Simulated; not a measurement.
**Will In and Al mix in InGaP2?**

Method: DFT r2SCAN, scalar-relativistic, plane waves, PAW. Settings: 500 eV cutoff, 6×6×4 k-mesh, Gaussian smearing of 0.02 eV, no spin polarisation.

Reference structure (relaxed):

```
In Ga P
1.0
    -8.02758    0.00000    0.00000
    -4.01379    6.95209    0.00000
    -4.01379    2.31736   -6.58823
In Ga P
4 4 8
Cartesian
  -4.0138 4.6347 -3.2821
  -2.0069 1.1587 -3.2821
  -8.0276 4.6347 -3.2821
  -6.0207 1.1587 -3.2821
  -8.0276 2.3174 -6.5835
  -10.0345 5.7934 -6.5835
  -4.0138 2.3174 -6.5835
  -6.0207 5.7934 -6.5835
  -8.0276 2.3174 -4.2303
  -10.0345 5.7934 -4.2303
  -4.0138 2.3174 -4.2303
  -6.0207 5.7934 -4.2303
  -4.0138 4.6347 -0.7276
  -2.0069 1.1587 -0.7276
  -8.0276 4.6347 -0.7276
  -6.0207 1.1587 -0.7276
```

Al takes some of the 4 In sites (atoms counted from 1 above); cell and atoms relax within the symmetry of each ordered start. Mixing energies are taken at zero smearing, per mixed site, over the two end members in this structure (R3m (160); 22.98 and 20.42 Å³/atom), which needn't be the usual structure of either.

The lowest cell of each fraction:

| x(Al) | sites with Al | ΔH (meV/site) |
| --- | --- | --- |
| 0.250 | 2 | 14.2 |
| 0.500 | 2 4 | 19.6 |
| 0.750 | 1 3 4 | 15.3 |

Question: Read these as a regular solution, ΔH = Ω x(1 − x). What Ω does each fraction give, and does one Ω describe them?

Answer:
```csv
x(Al),x(1 − x),Ω (meV),ideal entropy (k_B/site)
0.250,0.1875,75,0.562
0.500,0.2500,78,0.693
0.750,0.1875,81,0.562
```

A least-squares fit gives Ω = 78 meV. The values lie close, so the parabola is a fair summary.

Question: What does that say about mixing at finite temperature?

Answer: Ω > 0 means a miscibility gap at low temperature. With ideal entropy the free energy Ωx(1 − x) + k_BT[x ln x + (1 − x) ln(1 − x)] loses its double well at T_c = Ω/2k_B = 460 K. At 1000 K the spinodal, x(1 − x) = k_BT/2Ω, has no solution, so the solution is stable at all fractions. The end members differ by 3.9 % in mean lattice spacing, so strain energy is a likely large part of Ω. The estimate takes small ordered cells for a random alloy and leaves out vibrations, short-range order, melting and other structures, so it gives a scale, not a phase diagram.

Question: The gaps are 1.08 eV at x = 0, 1.89 eV at x = 1 and 1.38 eV at 0.250, 1.60 eV at 0.500, 1.77 eV at 0.750. What bowing parameter b in E_g = (1 − x)E_0 + xE_1 − b x(1 − x) follows?

Answer: b = -0.53 eV at x = 0.250, b = -0.44 eV at x = 0.500, b = -0.44 eV at x = 0.750. Ordering folds bands and often lowers the gap further than a random alloy does, so these tend to be upper values. Gaps are generalised Kohn–Sham gaps, read on the k-mesh where the zone wasn't searched.

Cost: 5 runs of about 70 core-minutes in all, on Oxide Virtual Turin-like Processor (Zen 5) (shared hosts).